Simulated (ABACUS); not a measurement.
# Si (I4/mmm) in ABACUS: notebook

Runs on Si. Level: PBE. Tasks: single point.

Program: ABACUS 3.10.1. These are calculated values, not measurements. Logs are shortened: lines on timing, memory, paths and dates and some standing lists are left out, and cuts for length are marked.

## 1. The crystal as given

Symmetry: I4/mmm, No. 139, tetragonal system. The conventional cell has a = 3.254 Å, b = 3.254 Å, c = 2.641 Å, α = 90.00°, β = 90.00°, γ = 90.00°. Si (site symmetry 4/mmm) is surrounded by 10 Si at 2.64 to 2.65 Å.

This isn't the form of Si at room conditions, which is diamond.

## 2. Single point, PBE

File INPUT:

```
INPUT_PARAMETERS
suffix              Si
calculation         scf
basis_type          lcao
pseudo_dir          ./
orbital_dir         ./
symmetry            1
dft_functional      pbe
ecutwfc             100
pseudo_rcut         7
nspin               1
nbands              4
ks_solver           genelpa
smearing_method     fd
smearing_sigma      0.00367493
scf_thr             1e-07
scf_nmax            100
mixing_type         broyden
mixing_beta         0.7
cal_force           1
cal_stress          1
out_mul             1
```

File STRU:

```
ATOMIC_SPECIES
Si 28.0850 Si.upf

NUMERICAL_ORBITAL
Si_confined-atom_7au_1s1p.orb

LATTICE_CONSTANT
5.0129327690

LATTICE_VECTORS
-0.6132983998 0.6132983998 0.4977249697
0.6132983998 -0.6132983998 0.4977249697
0.6132983998 0.6132983998 -0.4977249697

ATOMIC_POSITIONS
Cartesian

Si
0.0
1
0.0000000000 0.0000000000 0.0000000000 1 1 1
```

File KPT:

```
K_POINTS
0
Gamma
9 9 9 0 0 0
```

Potentials or basis: PseudoDojo NC SR 0.4.1 PBE standard, SZ LCAO (the cutoffs set its grid).

Run with:

```
> OMP_NUM_THREADS=1 mpirun -np 4 abacus > log
```

running log:

```text
ABACUS v3.10.1

               Atomic-orbital Based Ab-initio Computation at UStc

 ------------------------------------------------------------------------------------

 READING GENERAL INFORMATION
                           global_out_dir = OUT.Si/
                           global_in_card = INPUT
                               pseudo_dir = ./
                              orbital_dir = ./
                                    DSIZE = 4
                                    GSIZE = 1

 READING UNITCELL INFORMATION
                                    ntype = 1
                  lattice constant (Bohr) = 5.01293
              lattice constant (Angstrom) = 2.65273

 READING ATOM TYPE 1
                               atom label = Si
                      L=0, number of zeta = 1
                      L=1, number of zeta = 1
             number of atom for this type = 1

                        TOTAL ATOM NUMBER = 1
CARTESIAN COORDINATES ( UNIT =       5.012932769000 Bohr ).
    atom                   x                   y                   z     mag                  vx                  vy                  vz
tauc_Si1            0.0000000000        0.0000000000        0.0000000000  0.0000        0.0000000000        0.0000000000        0.0000000000

                          Volume (Bohr^3) = 94.3341
                             Volume (A^3) = 13.9789

 Lattice vectors: (Cartesian coordinate: in unit of a_0)
            -0.613298           +0.613298           +0.497725
            +0.613298           -0.613298           +0.497725
            +0.613298           +0.613298           -0.497725
 Reciprocal vectors: (Cartesian coordinate: in unit of 2 pi/a_0)
                   +0           +0.815264            +1.00457
            +0.815264                  +0            +1.00457
            +0.815264           +0.815264                  +0
 The esolver type has been set to : ksdft_lcao

                PAO radial cut off (Bohr) = 7

 Read in pseudopotential file is Si.upf
                     pseudopotential type = NC
          exchange-correlation functional = PBE
                 nonlocal core correction = 1
                        valence electrons = 4
                                     lmax = 2
                           number of zeta = 2
                     number of projectors = 6
                           L of projector = 0
                           L of projector = 0
                           L of projector = 1
                           L of projector = 1
                           L of projector = 2
                           L of projector = 2
     initial pseudo atomic orbital number = 4

 SETUP THE ELECTRONS NUMBER
            electron number of element Si = 4
[... 152 lines left out ...]

 SETUP SEARCHING RADIUS FOR PROGRAM TO SEARCH ADJACENT ATOMS
                  longest orb rcut (Bohr) = 7
   longest nonlocal projector rcut (Bohr) = 1.94
                     search radius (Bohr) = 17.9
              searching radius is (Bohr)) = 17.9
         searching radius unit is (Bohr)) = 5.01
                         PeriodicBoundary = 1
                        Radius(unit:lat0) = 3.57
                                   glayer = [ 6, 6, 6 ]
                             glayer_minus = [ 5, 5, 5 ]

Find the coordinate range of the input atom(unit:lat0).
                                  min_tau = [ -9.2, -9.2, -7.47 ]
                                  max_tau = [ 9.2, 9.2, 7.47 ]
                                BoxNumber = [ 11, 11, 11 ]

 SETUP EXTENDED REAL SPACE GRID FOR GRID INTEGRATION
                          real space grid = [ 32, 32, 32 ]
                 big cell numbers in grid = [ 8, 8, 8 ]
             meshcell numbers in big cell = [ 4, 4, 4 ]
                        extended fft grid = [ 15, 15, 13 ]
                dimension of extened grid = [ 39, 39, 35 ]
                            UnitCellTotal = 125
              Atom number in sub-FFT-grid = 1
    Local orbitals number in sub-FFT-grid = 4
                                ParaV.nnr = 796
                                 init_chg = atomic

 LCAO ALGORITHM --------------- ION=   1  ELEC=   1--------------------------------

 Density error is 0.0256325587084
----------------------------------------------------------
     Energy           Rydberg                 eV
----------------------------------------------------------
 E_KohnSham     -8.3216665420        -113.2220818265
 E_Harris       -8.3180577131        -113.1729811907
 E_Fermi        0.8827757099         12.0107797100
----------------------------------------------------------
[... 47 lines left out ...]
 Density error is 2.80830667662e-08
----------------------------------------------------------
     Energy           Rydberg                 eV
----------------------------------------------------------
 E_KohnSham     -8.3216744611        -113.2221895718
 E_KS(sigma->0) -8.3216302619        -113.2215882105
 E_Harris       -8.3216744646        -113.2221896199
 E_band         1.6915634211         23.0149010549
 E_one_elec     4.9389156383         67.1973946224
 E_Hartree      0.0475693506         0.6472142188
 E_xc           -3.1747442730        -43.1946118053
 E_Ewald        -10.1333267786       -137.8709838852
 E_entropy(-TS) -0.0000883984        -0.0012027225
 E_descf        0.0000000000         0.0000000000
 E_exx          0.0000000000         0.0000000000
 E_Fermi        0.8830779315         12.0148916465
----------------------------------------------------------

 charge density convergence is achieved
 final etot is -113.22218957 eV
 EFERMI = 12.014891646 eV

 STATE ENERGY(eV) AND OCCUPATIONS    NSPIN == 1
 1/75 kpoint (Cartesian) = 0.0000 0.0000 0.0000 (393 pws)
       1       -3.42571     0.00274348
       2        22.0355        0.00000
       3        22.0355        0.00000
       4        25.2109        0.00000
[... 25 lines left out ...]
 6/75 kpoint (Cartesian) = -0.090585 -0.090585 0.22324 (398 pws)
       1       -2.06049      0.0219479
       2        19.0661    1.24613e-63
       3        20.7286    4.52314e-78
       4        21.3887    8.34900e-84

[... levels at 69 further k points ...]

 correction force for each atom along direction 1 is 6.21835e-15
 correction force for each atom along direction 2 is 6.14638e-15
 correction force for each atom along direction 3 is 1.09347e-15
------------------------------------------------------------------------------------------
 TOTAL-FORCE (eV/Angstrom)
------------------------------------------------------------------------------------------
                       Si1         0.0000000000         0.0000000000         0.0000000000
------------------------------------------------------------------------------------------

----------------------------------------------------------------
 TOTAL-STRESS (KBAR)
----------------------------------------------------------------
       356.4388977990         0.0000000000        -0.0000000000
         0.0000000000       356.4388977990         0.0000000000
        -0.0000000000         0.0000000000       577.0677705727
----------------------------------------------------------------
 TOTAL-PRESSURE: 429.981855 KBAR

 --------------------------------------------
 !FINAL_ETOT_IS -113.2221895717948996 eV
 --------------------------------------------
```

mulliken.txt:

```text
 0
CALCULATE THE MULLIkEN ANALYSIS FOR EACH ATOM
 Total charge:	4
Decomposed Mulliken populations
0                             Zeta of Si              Spin 1
s                                      0              1.6144
SUM OVER M+Zeta                                       1.6144

pz                                     0              0.7626
px                                     0              0.8268
py                                     0              0.7962
SUM OVER M                                            2.3856
SUM OVER M+Zeta                                       2.3856

SUM OVER M+Zeta+L                                     4.0000

Total Charge on atom:                 Si              4.0000
```

Run time: 3 s. Hardware: 4 MPI ranks of AMD EPYC 7R43 (Zen 3), shared host; peak memory 0.32 GiB.

The run converged, but some of its settings lie outside the range that counts as converged, so its numbers aren't taken as properties of the crystal.

What came out:

- Free energy: -113.2222 eV
- Pressure: 43.0 GPa
- Band gap on the k mesh: none (metal or under the smearing width)

Caveat: the atomic orbitals were generated for these runs and aren't a published set; the pressure on the cell as given is tens of GPa; the basis of atomic orbitals isn't converged, which shifts pressures, moduli and gaps.

## 3. Single point, PBE

INPUT: that of step 2 with these lines changed.

```diff
@@ -11,3 +11,3 @@
 nspin               1
-nbands              4
+nbands              6
 ks_solver           genelpa
```

STRU: that of step 2 with these lines changed.

```diff
@@ -4,3 +4,3 @@
 NUMERICAL_ORBITAL
-Si_confined-atom_7au_1s1p.orb
+Si_confined-atom_7au_2s2p1d.orb
```

KPT is that of step 2.

Potentials or basis: PseudoDojo NC SR 0.4.1 PBE standard, DZP LCAO (the cutoffs set its grid).

Run with:

```
> OMP_NUM_THREADS=1 mpirun -np 4 abacus > log
```

It took 4.4 s on 4 MPI ranks of AMD EPYC 7R43 (Zen 3), shared host; peak memory 0.32 GiB.

It converged, with:

```yaml
Free_energy: -114.5706 eV
Pressure: 4.5 GPa
Band_gap_on_the_k_mesh: none (metal or under the smearing width)
```

Stress tensor (GPa, compression positive):
```
3.68 0.00 0.00
0.00 3.68 0.00
0.00 0.00 6.00
```

Levels at points of the mesh, in eV from the Fermi level:
| k point | band 1 | band 2 | band 3 | band 4 | band 5 | band 6 |
| --- | --- | --- | --- | --- | --- | --- |
| (0.00, 0.00, 0.00) | -14.61 | 9.74 | 10.54 | 10.54 | 13.18 | 14.00 |

Caveat: the atomic orbitals were generated for these runs and aren't a published set; the basis of atomic orbitals isn't converged, which shifts pressures, moduli and gaps.

(Continued in part 2 of 2.)
